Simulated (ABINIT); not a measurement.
# HgS (Fm-3m) in ABINIT: further runs, part 2 of 3

ABINIT 10.8.3 (patched build). The steps go on from the part before.

## 4. Band structure, PW91

The input, run.abi:

```
# Datasets: ground state, then fixed potential
ndtset 2

# Pseudopotentials
pp_dirpath "./"
pseudos "Hg.GGA_PBE-JTH.xml, S.GGA_PBE-JTH.xml"

# Structure
acell 3.9467377124 3.9467377124 3.9467377124 Angstrom
rprim
     0.0000000000     0.7071067812     0.7071067812
     0.7071067812     0.0000000000     0.7071067812
     0.7071067812     0.7071067812     0.0000000000
ntypat 2
znucl 80 16
natom 2
typat 1 2
xred
     0.0000000000     0.0000000000     0.0000000000
     0.5000000000     0.5000000000     0.5000000000

# Plane-wave basis
ecut 20.0
pawecutdg 40.0

# Exchange and correlation
ixc -109134

# Bands and occupations
occopt 3
tsmear 0.00183747

# SCF cycle
nstep 100

# Output
iomode 3
prtwf 0
prteig 0
prtebands 0
enunit 1
prtden1 1
prtvha1 1
prtvclmb1 1
prtpot1 1

# Dataset 1
kptopt1 1
ngkpt1 8 8 8
nshiftk1 1
shiftk1 0.0 0.0 0.0
nband1 13
tolvrs1 1.0e-9

# Dataset 2: bands along G-X-W-K-G-L-U-W-L-K
iscf2 -2
getden2 1
nband2 19
nbdbuf2 4
tolwfr2 1.0e-11
kptopt2 -9
ndivsm2 8
prteig2 1
prtvol2 -3
kptbounds2
     0.0000000000     0.0000000000     0.0000000000
     0.5000000000     0.0000000000     0.5000000000
     0.5000000000     0.2500000000     0.7500000000
     0.3750000000     0.3750000000     0.7500000000
     0.0000000000     0.0000000000     0.0000000000
     0.5000000000     0.5000000000     0.5000000000
     0.6250000000     0.2500000000     0.6250000000
     0.5000000000     0.2500000000     0.7500000000
     0.5000000000     0.5000000000     0.5000000000
     0.3750000000     0.3750000000     0.7500000000
```

Potentials or basis: JTH PAW PBE v2.0.

On the command line:

```console
$ abinit run.abi > log 2>&1
```

run.abo:

```text
.Version 10.8.3 of ABINIT
 DATASET    1 : space group Fm -3 m (#225); Bravais cF (face-center cubic)
================================================================================
 Values of the parameters that define the memory need for DATASET  1.
     intxc =       0    ionmov =       0      iscf =      17    lmnmax =      18
     lnmax =       6     mgfft =      30  mpssoang =       3    mqgrid =    3001
     natom =       2  nloc_mem =       2    nspden =       1   nspinor =       1
    nsppol =       1      nsym =      48    n1xccc =       1    ntypat =       2
    occopt =       3   xclevel =       2
       mpw =        1283          nfft =       27000          nkpt =          29
 PAW method is used; the additional fine FFT grid is defined by:
   mgfftf=        45    nfftf =     91125
================================================================================
================================================================================

 DATASET    2 : space group Fm -3 m (#225); Bravais cF (face-center cubic)
================================================================================
 Values of the parameters that define the memory need for DATASET  2.
     intxc =       0    ionmov =       0      iscf =      -2    lmnmax =      18
     lnmax =       6     mgfft =      30  mpssoang =       3    mqgrid =    3001
     natom =       2  nloc_mem =       2    nspden =       1   nspinor =       1
    nsppol =       1      nsym =      48    n1xccc =       1    ntypat =       2
    occopt =       3   xclevel =       2
       mpw =        1283          nfft =       27000          nkpt =         139
 PAW method is used; the additional fine FFT grid is defined by:
   mgfftf=        45    nfftf =     91125
================================================================================
================================================================================

--------------------------------------------------------------------------------
------------- Echo of variables that govern the present computation ------------
--------------------------------------------------------------------------------
 -outvars: echo values of preprocessed input variables --------
            acell      7.4582533672E+00  7.4582533672E+00  7.4582533672E+00 Bohr
              amu      2.00590000E+02  3.20660000E+01
             ecut      2.00000000E+01 Hartree
           enunit           1
[... 1456 lines left out ...]
 Eigenvalues (   eV  ) for nkpt= 139  k points:
 kpt#   1, nband= 19, wtk=  1.00000, kpt=  0.0000  0.0000  0.0000 (reduced coord)
  -8.75603   -1.77987   -1.77987   -1.77987   -1.77538   -1.77538    3.17368    3.17368
   3.17368    3.46686   13.97753   13.97753   13.97753   15.30024   15.30024   15.30024
  15.33307   16.97181   16.97181
 kpt#   2, nband= 19, wtk=  1.00000, kpt=  0.0217  0.0000  0.0217 (reduced coord)
  -8.75062   -1.78283   -1.78104   -1.77884   -1.77884   -1.77461    2.96535    3.17045
   3.17045    3.69978   13.90860   13.92866   13.92866   15.04538   15.37103   15.37103
  15.42035   16.97621   17.17704
 kpt#   3, nband= 19, wtk=  1.00000, kpt=  0.0435  0.0000  0.0435 (reduced coord)
  -8.73451   -1.80485   -1.78452   -1.77575   -1.77575   -1.77231    2.68306    3.16067
   3.16067    4.05492   13.73934   13.80792   13.80792   14.49487   15.55740   15.55740
  15.64459   16.98943   17.57008
 kpt#   4, nband= 19, wtk=  1.00000, kpt=  0.0652  0.0000  0.0652 (reduced coord)
  -8.70804   -1.84045   -1.79026   -1.77056   -1.77056   -1.76852    2.42055    3.14408
   3.14408    4.43554   13.52568   13.65733   13.65733   13.85220   15.81535   15.81535
  15.94950   17.01149   17.93538
 kpt#   5, nband= 19, wtk=  1.00000, kpt=  0.0870  0.0000  0.0870 (reduced coord)
[... 525 lines left out ...]
   3.31580    5.83934   10.32641   12.07389   12.09263   15.18193   16.48314   18.90338
  20.12720   21.09604   22.10305
 kpt# 137, nband= 19, wtk=  1.00000, kpt=  0.3929  0.3929  0.7143 (reduced coord)
  -7.69776   -2.11120   -2.03881   -1.73043   -1.42464   -1.26172    0.09819    1.23531
   3.17820    5.61203   10.53260   12.18504   12.33037   15.01922   16.53733   19.10628
  20.45956   20.99299   22.17785
 kpt# 138, nband= 19, wtk=  1.00000, kpt=  0.3839  0.3839  0.7321 (reduced coord)
  -7.70671   -2.08072   -2.00201   -1.68815   -1.41691   -1.20548    0.24261    0.97378
   3.04809    5.39914   10.68660   12.29264   12.56911   14.88011   16.62295   19.18675
  20.78464   20.85962   22.29455
 kpt# 139, nband= 19, wtk=  1.00000, kpt=  0.3750  0.3750  0.7500 (reduced coord)
  -7.71711   -2.05807   -1.96648   -1.65628   -1.40921   -1.15732    0.35786    0.80351
   2.92742    5.20101   10.79302   12.40070   12.78384   14.77731   16.74503   19.15475
  20.69350   21.02193   22.72133

== END DATASET(S) ==============================================================
================================================================================

 -outvars: echo values of variables after computation  --------
            acell      7.4582533672E+00  7.4582533672E+00  7.4582533672E+00 Bohr
           etotal1    -5.2609171668E+01
            fcart1    -0.0000000000E+00 -0.0000000000E+00 -0.0000000000E+00
                      -0.0000000000E+00 -0.0000000000E+00 -0.0000000000E+00
            rprim      0.0000000000E+00  7.0710678120E-01  7.0710678120E-01
                       7.0710678120E-01  0.0000000000E+00  7.0710678120E-01
                       7.0710678120E-01  7.0710678120E-01  0.0000000000E+00
           strten1     2.0281662447E-05  2.0281662447E-05  2.0281662447E-05
                       0.0000000000E+00  0.0000000000E+00  0.0000000000E+00
           xangst      0.0000000000E+00  0.0000000000E+00  0.0000000000E+00
                       2.7907650001E+00  2.7907650001E+00  2.7907650001E+00
             xred      0.0000000000E+00  0.0000000000E+00  0.0000000000E+00
                       5.0000000000E-01  5.0000000000E-01  5.0000000000E-01
 Calculation completed.
```

Wall time 1.9 min (1 thread of Arm Neoverse V1, shared host); peak memory 0.16 GiB.

What came out:

```
Free energy                                           : -1431.5685 eV
Pressure                                              : -0.6 GPa
Band gap on the k mesh                                : none (metal or under the smearing width)
Valence electrons inside the program's atomic spheres : Hg 9.87; S 3.49
```

Levels at the corners of the path, in eV from the Fermi level:
| point | band 7 | band 8 | band 9 | band 10 | band 11 | band 12 |
| --- | --- | --- | --- | --- | --- | --- |
| Γ | -1.22 | -1.22 | -1.22 | -0.93 | 9.58 | 9.58 |
| X | -4.30 | -2.43 | -2.43 | -1.66 | 6.73 | 8.97 |
| W | -3.59 | -3.21 | -3.21 | 2.12 | 6.30 | 7.39 |
| K | -4.03 | -3.59 | -1.47 | 0.81 | 6.40 | 8.01 |
| Γ | -1.22 | -1.22 | -1.22 | -0.93 | 9.58 | 9.58 |
| L | -4.84 | 0.11 | 0.11 | 3.19 | 4.67 | 5.62 |
| U | -4.03 | -3.59 | -1.47 | 0.81 | 6.40 | 8.01 |
| W | -3.59 | -3.21 | -3.21 | 2.12 | 6.30 | 7.39 |
| L | -4.84 | 0.11 | 0.11 | 3.19 | 4.67 | 5.62 |
| K | -4.03 | -3.59 | -1.47 | 0.81 | 6.40 | 8.01 |

Caveat: the PAW data sets were made with another functional, which shifts forces and pressure a little; spin-orbit coupling is left out, which moves the levels of the heavy elements.

## 5. Band structure, WC

The input, run.abi:

```
ndtset 2

pp_dirpath "./"
pseudos "Hg.GGA_PBE-JTH.xml, S.GGA_PBE-JTH.xml"

acell 3*1.0 Angstrom
rprim
     0.0000000000     2.7907650000     2.7907650000
     2.7907650000     0.0000000000     2.7907650000
     2.7907650000     2.7907650000     0.0000000000
ntypat 2
znucl 80 16
natom 2
typat 1 2
xred
     0.0000000000     0.0000000000     0.0000000000
     0.5000000000     0.5000000000     0.5000000000

ecut 20.0
pawecutdg 40.0

ixc 23

occopt 3
tsmear 0.00183747

nstep 100

iomode 3
prtwf 0
prteig 0
prtebands 0
enunit 1
prtden1 1

kptopt1 1
ngkpt1 8 8 8
nshiftk1 1
shiftk1 0.0 0.0 0.0
nband1 13
tolvrs1 1.0e-9

iscf2 -2
getden2 1
nband2 19
nbdbuf2 4
tolwfr2 1.0e-11
kptopt2 -9
ndivsm2 5
prteig2 1
kptbounds2
     0.0000000000     0.0000000000     0.0000000000
     0.5000000000     0.0000000000     0.5000000000
     0.5000000000     0.2500000000     0.7500000000
     0.3750000000     0.3750000000     0.7500000000
     0.0000000000     0.0000000000     0.0000000000
     0.5000000000     0.5000000000     0.5000000000
     0.6250000000     0.2500000000     0.6250000000
     0.5000000000     0.2500000000     0.7500000000
     0.5000000000     0.5000000000     0.5000000000
     0.3750000000     0.3750000000     0.7500000000
```

Potentials or basis: JTH PAW PBE v2.0.

On the command line:

```console
$ abinit run.abi > log 2>&1
```

run.abo:

```text
.Version 10.8.3 of ABINIT
 DATASET    1 : space group Fm -3 m (#225); Bravais cF (face-center cubic)
================================================================================
 Values of the parameters that define the memory need for DATASET  1.
     intxc =       0    ionmov =       0      iscf =      17    lmnmax =      18
     lnmax =       6     mgfft =      30  mpssoang =       3    mqgrid =    3001
     natom =       2  nloc_mem =       2    nspden =       1   nspinor =       1
    nsppol =       1      nsym =      48    n1xccc =       1    ntypat =       2
    occopt =       3   xclevel =       2
       mpw =        1283          nfft =       27000          nkpt =          29
 PAW method is used; the additional fine FFT grid is defined by:
   mgfftf=        45    nfftf =     91125
================================================================================
================================================================================

 DATASET    2 : space group Fm -3 m (#225); Bravais cF (face-center cubic)
================================================================================
 Values of the parameters that define the memory need for DATASET  2.
     intxc =       0    ionmov =       0      iscf =      -2    lmnmax =      18
     lnmax =       6     mgfft =      30  mpssoang =       3    mqgrid =    3001
     natom =       2  nloc_mem =       2    nspden =       1   nspinor =       1
    nsppol =       1      nsym =      48    n1xccc =       1    ntypat =       2
    occopt =       3   xclevel =       2
       mpw =        1283          nfft =       27000          nkpt =          87
 PAW method is used; the additional fine FFT grid is defined by:
   mgfftf=        45    nfftf =     91125
================================================================================
================================================================================

--------------------------------------------------------------------------------
------------- Echo of variables that govern the present computation ------------
--------------------------------------------------------------------------------
 -outvars: echo values of preprocessed input variables --------
            acell      1.8897261259E+00  1.8897261259E+00  1.8897261259E+00 Bohr
              amu      2.00590000E+02  3.20660000E+01
             ecut      2.00000000E+01 Hartree
           enunit           1
[... 1045 lines left out ...]
 Eigenvalues (   eV  ) for nkpt=  87  k points:
 kpt#   1, nband= 19, wtk=  1.00000, kpt=  0.0000  0.0000  0.0000 (reduced coord)
  -8.85348   -1.84522   -1.84522   -1.84522   -1.84299   -1.84299    3.08993    3.08993
   3.08993    3.30814   13.80114   13.80114   13.80114   14.96756   15.13194   15.13194
  15.13194   16.84134   16.84135
 kpt#   2, nband= 19, wtk=  1.00000, kpt=  0.0357  0.0000  0.0357 (reduced coord)
  -8.83869   -1.86326   -1.84851   -1.84241   -1.84241   -1.84087    2.66720    3.08102
   3.08102    3.79744   13.60841   13.67995   13.67995   14.54125   15.21002   15.31281
  15.31281   16.85329   17.28862
 kpt#   3, nband= 19, wtk=  1.00000, kpt=  0.0714  0.0000  0.0714 (reduced coord)
  -8.79518   -1.92173   -1.85820   -1.83460   -1.83387   -1.83387    2.22921    3.05364
   3.05364    4.42817   13.23987   13.43731   13.43731   13.49206   15.72717   15.73201
  15.73201   16.88924   17.86831
 kpt#   4, nband= 19, wtk=  1.00000, kpt=  0.1071  0.0000  0.1071 (reduced coord)
  -8.72551   -2.01088   -1.87378   -1.82450   -1.81913   -1.81913    1.87040    3.00621
   3.00621    5.08176   12.40242   12.85744   13.20626   13.20626   16.25550   16.25550
  16.35656   16.94923   18.22488
 kpt#   5, nband= 19, wtk=  1.00000, kpt=  0.1429  0.0000  0.1429 (reduced coord)
[... 317 lines left out ...]
   3.46733    6.11888    9.68708   11.46995   11.77701   15.27724   16.30481   18.24354
  19.39806   21.05250   21.90702
 kpt#  85, nband= 19, wtk=  1.00000, kpt=  0.4028  0.4028  0.6944 (reduced coord)
  -7.75995   -2.24713   -2.15216   -1.86606   -1.48925   -1.38489   -0.16179    1.45046
   3.23935    5.73459   10.10138   11.88554   11.89039   15.00550   16.32928   18.73216
  19.88992   20.95508   21.93458
 kpt#  86, nband= 19, wtk=  1.00000, kpt=  0.3889  0.3889  0.7222 (reduced coord)
  -7.77215   -2.18350   -2.09325   -1.78463   -1.47750   -1.29875    0.04066    0.98702
   3.02423    5.38608   10.40489   12.03039   12.28665   14.75587   16.42040   19.03134
  20.43650   20.79897   22.04236
 kpt#  87, nband= 19, wtk=  1.00000, kpt=  0.3750  0.3750  0.7500 (reduced coord)
  -7.78762   -2.14149   -2.03663   -1.72844   -1.46515   -1.21976    0.23473    0.67280
   2.82985    5.07260   10.58472   12.19946   12.63195   14.58081   16.59614   19.03519
  20.56266   20.88036   22.53978

== END DATASET(S) ==============================================================
================================================================================

 -outvars: echo values of variables after computation  --------
            acell      1.8897261259E+00  1.8897261259E+00  1.8897261259E+00 Bohr
           etotal1    -5.2580195659E+01
            fcart1    -0.0000000000E+00 -0.0000000000E+00 -0.0000000000E+00
                      -0.0000000000E+00 -0.0000000000E+00 -0.0000000000E+00
            rprim      0.0000000000E+00  2.7907650000E+00  2.7907650000E+00
                       2.7907650000E+00  0.0000000000E+00  2.7907650000E+00
                       2.7907650000E+00  2.7907650000E+00  0.0000000000E+00
           strten1     1.5335910670E-04  1.5335910670E-04  1.5335910670E-04
                       0.0000000000E+00  0.0000000000E+00  0.0000000000E+00
           xangst      0.0000000000E+00  0.0000000000E+00  0.0000000000E+00
                       2.7907650000E+00  2.7907650000E+00  2.7907650000E+00
             xred      0.0000000000E+00  0.0000000000E+00  0.0000000000E+00
                       5.0000000000E-01  5.0000000000E-01  5.0000000000E-01
 Calculation completed.
```

Run time: 80 s. Hardware: 1 thread of Arm Neoverse V1, shared host; peak memory 0.13 GiB.

What came out:

```
Free energy                                           : -1430.7800 eV
Pressure                                              : -4.5 GPa
Band gap on the k mesh                                : none (metal or under the smearing width)
Valence electrons inside the program's atomic spheres : Hg 9.87; S 3.47
```

Levels at the corners of the path, in eV from the Fermi level:
```
point  band 7  band 8  band 9  band 10  band 11  band 12
    Γ   -1.23   -1.23   -1.23    -1.01     9.48     9.48
    X   -4.39   -2.47   -2.47    -1.74     6.55     8.84
    W   -3.65   -3.26   -3.26     2.11     6.19     7.25
    K   -4.09   -3.65   -1.49     0.75     6.26     7.88
    Γ   -1.23   -1.23   -1.23    -1.01     9.48     9.48
    L   -4.86    0.11    0.11     3.02     4.65     5.51
    U   -4.09   -3.65   -1.49     0.75     6.26     7.88
    W   -3.65   -3.26   -3.26     2.11     6.19     7.25
    L   -4.86    0.11    0.11     3.02     4.65     5.51
    K   -4.09   -3.65   -1.49     0.75     6.26     7.88
```

Caveat: the PAW data sets were made with another functional, which shifts forces and pressure a little; spin-orbit coupling is left out, which moves the levels of the heavy elements.

(Continued in part 3 of 3.)
